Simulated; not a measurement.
MnPt:

```xyz
2
Lattice="2.8300 0.0000 0.0000 0.0000 2.8300 0.0000 0.0000 0.0000 3.6600" Properties=species:S:1:pos:R:3 pbc="T T T"
Pt    1.4150    1.4150    1.8300
Mn    0.0000    0.0000    0.0000
```

Program: an electronic-structure code. Alike in all runs: potentials or basis all-electron LAPW, scalar-relativistic; cell as given; k mesh 9 × 9 × 7; cutoff (eV) 266; basis error allowed 0.001 eV/atom.

**Question.** Order these runs on this cell by their pressure, lowest first.
A. level PBE; spin collinear, ferromagnetic start; smearing gaussian 0.05 eV
B. level LDA+U; spin collinear, random start; U Mn d U = 2 eV, Pt d U = 4 eV; smearing methfessel-paxton 0.2 eV
C. level PBEsol; spin collinear, ferromagnetic start; smearing gaussian 0.05 eV

**Answer.** C (-4.2 GPa), B (0.2 GPa), A (4.4 GPa).

Caveats: the magnetic state may not be the lowest (some runs); U is the effective U less J, on atomic orbitals that reach past the spheres (some runs); the U is typed as a test and isn't derived for this compound (some runs); the density of states is complete only up to the lowest level of the last band computed (some runs).

Run times: 3 timed runs behind this (inputs of 2 atoms) took 32 to 44 s of wall time each, on 2 threads of Arm Neoverse V1. For example: PBEsol single point, 32 s; PBE single point, 32 s. This isn't a like-for-like benchmark. The hosts were shared with other jobs. The program was a development build.
